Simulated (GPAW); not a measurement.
WSeS, a slab with vacuum:

```
W Se S
1.0
     3.24783    0.00000    0.00000
    -1.62392    2.81270    0.00000
     0.00000    0.00000   22.77338
W Se S
2 2 2
Direct
  0.33333 0.66667 0.45132
  0.00000 0.00000 0.15055
  0.00000 0.00000 0.37720
  0.00000 0.00000 0.52538
  0.33333 0.66667 0.21810
  0.33333 0.66667 0.08305
```

Base run:

* Program: GPAW 26.7.0
* Functional: LDA
* Potentials or basis: the program's PAW data sets (release 1.2.1) made for this functional
* Cutoff: 600 eV
* Basis: pw
* k mesh: 6 × 6 × 1
* Occupations: fermi-dirac, width 0.05 eV
* Spin: no spin polarisation

Its results: band gap on the k mesh 0.80 eV, direct; largest force 0.438 eV/Å.

Q: The run is repeated on the same cell with these changes: cutoff from 600 eV to 450 eV; k mesh from 6 × 6 × 1 to 8 × 8 × 1. What comes out?

A: Band gap on the k mesh 1.23 eV, direct; largest force 0.444 eV/Å.

Caveats: spin-orbit coupling is left out, which moves the levels of the heavy elements; the cutoff is short for stress and forces, so pressures can be off by a GPa or more (some runs).

Not every run made on this cell is shown here.

Wall times with 6 atoms in the input: LDA single point, 41 s on one thread of Arm Neoverse V2; LDA band structure, 5.5 min on one thread of Intel Xeon Platinum 8488C (Sapphire Rapids). Each time covers all that its run computed. The hosts were shared with other jobs.
